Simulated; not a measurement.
ZrTiN2 under changes of volume

One of the cells (11.124 Å³/atom); the others are scaled copies at fixed shape and fractional positions:

```
Zr Ti N
1.0
     3.15874    0.00000    0.00000
     0.00000    3.15874    0.00000
     0.00000    0.00000    4.45966
Zr Ti N
1 1 2
Direct
  0.00000 0.00000 0.00000
  0.50000 0.50000 0.50000
  0.50000 0.50000 0.00000
  0.00000 0.00000 0.50000
```

The cell comes from a database or a generator and needn't be the stable form of this composition.

```yaml
Program: an electronic-structure code
Functional: r2SCAN
Potentials_or_basis: built-in PAW
Cutoff: "500 eV (not typed: the program's choice for these potentials)"
k_mesh: 8 × 8 × 6
Occupations: fermi-dirac, width 0.05 eV
Spin: no spin polarisation
```

| volume (Å³/atom) | energy over the lowest point (meV/atom) | pressure (GPa) |
| --- | --- | --- |
| 10.457 | 18.29 | 13.0 |
| 10.679 | 4.84 | 6.5 |
| 10.902 | 0.00 | 0.6 |
| 11.124 | 2.91 | -4.6 |
| 11.347 | 12.77 | -9.4 |
| 11.569 | 28.89 | -13.7 |
| 11.792 | ? | ? |

What does the run at 11.792 Å³/atom give?

Energy over the lowest point 50.64 meV/atom; pressure -17.5 GPa.

Worked out: A Birch-Murnaghan fit of order 3 (a polynomial in V^(-2/3)) to the other rows has its minimum at 10.93 Å³/atom with B0 = V·E''(V) = 271 GPa and B' = 4.2 at fixed shape and positions, which overstates the stiffness. It gives 50.70 meV/atom at 11.792 Å³/atom, against the run's 50.64, and -dE/dV = -17.6 GPa, against -17.5.

Energies are extrapolated to zero smearing.

Caveats: the PAW data sets come from PBE, with cores solved anew for the run's functional, which leaves a small shift of forces and pressure.

Timing: 7 timed runs behind this (r2SCAN single point; inputs of 4 atoms) needed 4.9 to 6.2 s of wall time each (median 5.1 s), on 2 threads of Arm Neoverse V1. Launch command: `dft run input.yaml --threads 2 --pin off --max-ram 5632MiB --backend cpu --events-out ev --progress --plain --runs-dir out`. The hosts were shared, so the times are rough. The program was a development build.
